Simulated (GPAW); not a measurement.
Runs of GPAW 26.7.0 on HfB2. It takes space group P6/mmm (No. 191, hexagonal). The conventional cell has a = 3.140 Å, b = 3.140 Å, c = 3.480 Å, α = 90.00°, β = 90.00°, γ = 120.00°. Hf (site symmetry 6/mmm) is surrounded by 12 B at 2.51 Å. Around B (site symmetry -6m2) lie 3 B at 1.81 Å. 

```tsv
task	level	potentials or basis	spin	U	cell	k mesh	optimizer	fmax	max steps	target pressure	U projector left unscaled	mesh quality	gap on the mesh (eV)	pressure (GPa)	V0 of scaled cells (Å³/atom)	B0 (GPa)
single point	PBE	GPAW PAW data sets (gpaw-data 1.2.1), pw	off	-	as given	10 × 10 × 8	-	-	-	-	-	not flagged	none	(a)	-	-
equation of state	PBE	GPAW PAW data sets (gpaw-data 1.2.1), pw	off	-	as given	10 × 10 × 8	-	-	-	-	-	not flagged	-	-	9.99	253
single point	PBE	GPAW PAW data sets (gpaw-data 1.2.1), pw	off	-	atoms moved at random, drawn with an rms of 0.05 Å	10 × 10 × 8	-	-	-	-	-	not flagged	none	3.0	-	-
relaxation of cell and atoms	RPBE	the program's PAW data sets (release 1.2.1) made for this functional, pw	collinear, ferromagnetic start	-	relaxed to -2 GPa from: cell strained at random at fixed volume	5 × 5 × 4	BFGS	0.01 eV/Å	40	-2 GPa	-	coarse	none	-2.0	-	-
equation of state	BLYP+D3(BJ)+ATM+U	PAW data sets generated in the run's folder for this functional, pw	off	Hf d U = 5 eV	as given	7 × 7 × 6	-	-	-	-	yes	not flagged	-	-	10.16	(b)
```

Alike in all rows: cutoff (eV) 800; smearing fermi-dirac 0.05 eV.

Task: Fill in the values left out.

Result: (a) 2.1; (b) 246.

Caveats: some runs use coarse meshes; the cell was scaled at fixed shape and fractional positions, which overstates the stiffness of a crystal with free parameters, most of all of layers and chains (some runs); each step starts from the last one's moments, so a moment once lost doesn't come back (some runs); the real-space grid changes only in steps as the cell moves (some runs); the U is typed as a test and isn't derived for this compound (some runs).

A k mesh can miss the band edges, and the runs leave out spin-orbit coupling on Hf.

A gap of «none» marks a metal or a gap under the smearing width.

Timing: 5 timed runs behind this (inputs of 3 atoms) took 22 s to 8.4 min of wall time each (median 3 min), on one thread of various Arm Neoverse and Intel Xeon processors. Of these: PBE single point (2 runs), 22 s to 3 min each; PBE equation of state, 4.7 min; RPBE cell relaxation, 8.4 min. The times give a sense of scale, and aren't a controlled comparison. The hosts were shared, so the times are rough.
